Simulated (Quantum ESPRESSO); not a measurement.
Set up this calculation in Quantum ESPRESSO 7.5, as the native input.

* Task: band structure
* Functional: PBE
* Potentials or basis: PseudoDojo 0.4 FR PBE standard
* Cutoff: 1143 eV
* Density cutoff: 4572 eV
* k mesh: 8 × 8 × 8
* Occupations: fermi-dirac, width 0.05 eV
* Spin: spin-orbit coupling, no magnetisation
* Mixing beta: 0.5
* Most SCF iterations: 120
* SCF threshold: 4e-10 Ry

Crystal: AlAs.

```
CELL_PARAMETERS angstrom
0.00000 2.83040 2.83040
2.83040 0.00000 2.83040
2.83040 2.83040 0.00000
ATOMIC_POSITIONS crystal
As 0.75000 0.75000 0.75000
Al 0.00000 0.00000 0.00000
```

One way to write it, as run:

pw.in

```
&CONTROL
  calculation = 'scf'
  prefix = 'pwscf'
  outdir = './tmp'
  pseudo_dir = './pseudo'
  tprnfor = .true.
  tstress = .true.
  disk_io = 'low'
/
&SYSTEM
  ibrav = 0
  nat = 2
  ntyp = 2
  ecutwfc = 84
  nbnd = 30
  occupations = 'smearing'
  smearing = 'fd'
  degauss = 0.00367493
  noncolin = .true.
  lspinorb = .true.
/
&ELECTRONS
  conv_thr = 4d-10
  electron_maxstep = 120
  mixing_beta = 0.5
/
ATOMIC_SPECIES
As    74.9216 As.upf
Al    26.9815 Al.upf
CELL_PARAMETERS bohr
   0.0000000000    5.3486808231    5.3486808231
   5.3486808231    0.0000000000    5.3486808231
   5.3486808231    5.3486808231    0.0000000000
ATOMIC_POSITIONS bohr
As     8.0230212347    8.0230212347    8.0230212347
Al     0.0000000000    0.0000000000    0.0000000000
K_POINTS automatic
8 8 8 0 0 0
```

pp_density.in

```
&INPUTPP
  prefix = 'pwscf'
  outdir = './tmp'
  filplot = 'density.dat'
  plot_num = 0
/
&PLOT
  nfile = 1
  filepp(1) = 'density.dat'
  iflag = 3
  output_format = 6
  fileout = 'density.cube'
/
```

pp_potential.in

```
&INPUTPP
  prefix = 'pwscf'
  outdir = './tmp'
  filplot = 'potential.dat'
  plot_num = 11
/
&PLOT
  nfile = 1
  filepp(1) = 'potential.dat'
  iflag = 3
  output_format = 6
  fileout = 'potential.cube'
/
```

bands.in

```
&CONTROL
  calculation = 'bands'
  prefix = 'pwscf'
  outdir = './tmp'
  pseudo_dir = './pseudo'
  disk_io = 'low'
  verbosity = 'high'
/
&SYSTEM
  ibrav = 0
  nat = 2
  ntyp = 2
  ecutwfc = 84
  nbnd = 30
  occupations = 'smearing'
  smearing = 'fd'
  degauss = 0.00367493
  noncolin = .true.
  lspinorb = .true.
/
&ELECTRONS
  conv_thr = 1d-08
  electron_maxstep = 120
  mixing_beta = 0.5
  diago_full_acc = .true.
/
ATOMIC_SPECIES
As    74.9216 As.upf
Al    26.9815 Al.upf
CELL_PARAMETERS bohr
   0.0000000000    5.3486808231    5.3486808231
   5.3486808231    0.0000000000    5.3486808231
   5.3486808231    5.3486808231    0.0000000000
ATOMIC_POSITIONS bohr
As     8.0230212347    8.0230212347    8.0230212347
Al     0.0000000000    0.0000000000    0.0000000000
K_POINTS crystal
60
 0.0000000000  0.0000000000  0.0000000000 1
 0.0625000000  0.0000000000  0.0625000000 1
 0.1250000000  0.0000000000  0.1250000000 1
 0.1875000000  0.0000000000  0.1875000000 1
 0.2500000000  0.0000000000  0.2500000000 1
 0.3125000000  0.0000000000  0.3125000000 1
 0.3750000000  0.0000000000  0.3750000000 1
 0.4375000000  0.0000000000  0.4375000000 1
 0.5000000000  0.0000000000  0.5000000000 1
 0.5000000000  0.0625000000  0.5625000000 1
 0.5000000000  0.1250000000  0.6250000000 1
 0.5000000000  0.1875000000  0.6875000000 1
 0.5000000000  0.2500000000  0.7500000000 1
 0.4375000000  0.3125000000  0.7500000000 1
 0.3750000000  0.3750000000  0.7500000000 1
 0.3375000000  0.3375000000  0.6750000000 1
 0.3000000000  0.3000000000  0.6000000000 1
 0.2625000000  0.2625000000  0.5250000000 1
 0.2250000000  0.2250000000  0.4500000000 1
 0.1875000000  0.1875000000  0.3750000000 1
 0.1500000000  0.1500000000  0.3000000000 1
 0.1125000000  0.1125000000  0.2250000000 1
 0.0750000000  0.0750000000  0.1500000000 1
 0.0375000000  0.0375000000  0.0750000000 1
 0.0000000000  0.0000000000  0.0000000000 1
 0.0625000000  0.0625000000  0.0625000000 1
 0.1250000000  0.1250000000  0.1250000000 1
 0.1875000000  0.1875000000  0.1875000000 1
 0.2500000000  0.2500000000  0.2500000000 1
 0.3125000000  0.3125000000  0.3125000000 1
 0.3750000000  0.3750000000  0.3750000000 1
 0.4375000000  0.4375000000  0.4375000000 1
 0.5000000000  0.5000000000  0.5000000000 1
 0.5250000000  0.4500000000  0.5250000000 1
 0.5500000000  0.4000000000  0.5500000000 1
 0.5750000000  0.3500000000  0.5750000000 1
 0.6000000000  0.3000000000  0.6000000000 1
 0.6250000000  0.2500000000  0.6250000000 1
 0.5833333333  0.2500000000  0.6666666667 1
 0.5416666667  0.2500000000  0.7083333333 1
 0.5000000000  0.2500000000  0.7500000000 1
 0.5000000000  0.2857142857  0.7142857143 1
 0.5000000000  0.3214285714  0.6785714286 1
 0.5000000000  0.3571428571  0.6428571429 1
 0.5000000000  0.3928571429  0.6071428571 1
 0.5000000000  0.4285714286  0.5714285714 1
 0.5000000000  0.4642857143  0.5357142857 1
 0.5000000000  0.5000000000  0.5000000000 1
 0.4821428571  0.4821428571  0.5357142857 1
 0.4642857143  0.4642857143  0.5714285714 1
 0.4464285714  0.4464285714  0.6071428571 1
 0.4285714286  0.4285714286  0.6428571429 1
 0.4107142857  0.4107142857  0.6785714286 1
 0.3928571429  0.3928571429  0.7142857143 1
 0.3750000000  0.3750000000  0.7500000000 1
 0.6250000000  0.2500000000  0.6250000000 1
 0.5937500000  0.1875000000  0.5937500000 1
 0.5625000000  0.1250000000  0.5625000000 1
 0.5312500000  0.0625000000  0.5312500000 1
 0.5000000000  0.0000000000  0.5000000000 1
```

Potentials or basis: PseudoDojo 0.4 FR PBE standard.

Command:

```console
$ OMP_NUM_THREADS=1 pw.x -in pw.in > pw.out
$ OMP_NUM_THREADS=1 pp.x -in pp_density.in > pp_density.out
$ OMP_NUM_THREADS=1 pp.x -in pp_potential.in > pp_potential.out
$ OMP_NUM_THREADS=1 pw.x -in bands.in > bands.out
```

It gave:

- Pressure: 2.6 GPa
- Band gap on the k mesh: 1.34 eV, indirect (least direct gap 1.95 eV)
- Band gap along the path: 1.34 eV, indirect (least direct gap 1.95 eV)

Caveat: some levels on the path didn't converge.

Run time: 4.5 min on 1 thread of Arm Neoverse V2 (shared host), peak memory 0.27 GiB.
